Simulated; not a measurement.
# Cs3Bi2Br9 (P-3m1) under several functionals

**Measured values to compare with.**

From “Pressure induced emergence of visible luminescence in Cs3Bi2Br9: Effect of structural distortion in optical behaviour”, 2020, arxiv:2009.01478, for a powder of Cs3Bi2Br9 at 300 K: lattice constant a 7.9689 ± 0.0002 Å; lattice constant c 9.8577 ± 0.0006 Å.

Plane-wave DFT with scalar-relativistic PAW potentials. The same structure was relaxed (cell and atoms, symmetry kept) in separate runs at each level. No spin polarisation.

| level | cutoff (eV) | k mesh | V (Å³/atom) | a (Å) | c (Å) | gap (eV) |
| --- | --- | --- | --- | --- | --- | --- |
| LDA | 420 | 3×3×4 | 35.050 | 7.689 | 9.584 | 2.23 |
| PBEsol | 420 | 6×6×4 | 37.963 | 7.911 | 9.805 | 2.38 |
| PBE+D3(BJ) | 420 | 3×3×4 | 38.828 | 7.972 | 9.877 | 2.48 |

Q: Where does PBE (420 eV, k mesh 3×3×4) fall?

A: V (Å³/atom) 42.159, a (Å) 8.207, c (Å) 10.118, gap (eV) 2.61. Its volume is the largest of the set. The usual order of volumes, LDA < PBEsol < PBE, holds here (35.050, 37.963, 42.159 Å³/atom). As a rule LDA overbinds; PBEsol, built on the gradient expansion of slowly varying densities, lies between LDA and PBE; PBE's stronger gradient term for exchange weakens bonds. Adding D3 to PBE changes the volume by -7.9 %; the term is attractive, so it pulls cells in. In ionic crystals its C6 for cations, set by coordination number and not by charge, is often too large, so it can pull in too far. Each gap belongs to its own cell, so it mixes the functional's effect with that of the volume; gaps are the least found on the k mesh or on a band path.

For PBE: A measured lattice constant a of Cs3Bi2Br9 is 7.9689 Å (300 K; powder; “Pressure induced emergence of visible luminescence in Cs3Bi2Br9: Effect of structural distortion in optical behaviour”, 2020, arxiv:2009.01478); the calculated 8.207 Å misses it by +3.0 %. Measured lattice constant c of Cs3Bi2Br9: 9.8577 Å (300 K; powder; “Pressure induced emergence of visible luminescence in Cs3Bi2Br9: Effect of structural distortion in optical behaviour”, 2020, arxiv:2009.01478). This calculation gives 10.118 Å (+2.6 %). The calculations are for 0 K without zero-point motion.

Spin-orbit coupling is left out, which matters for the bands of heavy elements. An odd mesh misses points on the zone edge, so a gap read on it can be too wide.

Cost: 4 runs of about 15 core-minutes in all, on Arm Neoverse V1, Intel Xeon 6975P-C (Granite Rapids) (shared hosts).